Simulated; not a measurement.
**What internal relaxation does to the elastic constants of GePt$_{3}$**

All numbers below come from DFT PBEsol, scalar-relativistic, plane waves, PAW. Settings: 420 eV plane-wave cutoff, Γ-centred 8×8×10 mesh, Fermi-Dirac smearing of 0.15 eV. No spin polarisation.

Equilibrium structure at this level:
```
Ge Pt
1.0
     3.91644   -3.90922    0.05005
     3.91644    3.90922    0.05005
    -3.85740    0.00000    3.89134
Ge Pt
2 6
Cartesian
  0.1905 0.0000 1.9661
  3.7849 0.0000 2.0254
  1.9877 1.8398 1.9957
  1.9877 -1.8398 1.9957
  5.4618 0.0000 0.2418
  -1.4863 0.0000 3.7496
  3.9164 -2.3606 0.0501
  3.9164 2.3606 0.0501
```

In a metal, frequencies and elastic constants depend on the k mesh and the smearing, soft modes and shear constants most. Spin–orbit coupling is left out, which can shift energies with elements as heavy as these.

Clamped-ion constants (GPa, Voigt order; atoms follow the strain homogeneously):
C11 = 309.2, C12 = 187.0, C13 = 206.9, C15 = -19.5, C22 = 313.8, C23 = 205.2, C25 = 19.6, C33 = 340.0, C35 = -16.8, C44 = 88.7, C46 = -2.0, C55 = 92.8, C66 = 77.0 GPa; the others vanish.

**Question.** What are the constants once the atoms relax in each strained cell?

**Answer.**
C11 = 272.7, C12 = 191.6, C13 = 210.3, C15 = -22.8, C22 = 274.3, C23 = 212.6, C25 = -2.8, C33 = 295.4, C35 = -7.5, C44 = 70.2, C46 = 12.8, C55 = 74.3, C66 = 55.4 GPa; the others vanish.
The Voigt shear modulus goes from 76.0 to 55.2 GPa and the Voigt bulk modulus from 240.1 to 230.2 GPa. Relaxation subtracts ΛᵀK⁻¹Λ/V, with Λ the forces that a strain puts on the atoms and K the zone-centre force constants. At a stable cell this can only lower the diagonal constants, and it acts only for strains that share their symmetry with an optical mode; elsewhere, and where the coupling is weak, the constants hardly move.

Cost: 2 runs of about 3.8 core-hours in all, on Intel Xeon 6975P-C (Granite Rapids), Arm Neoverse V1 (shared hosts).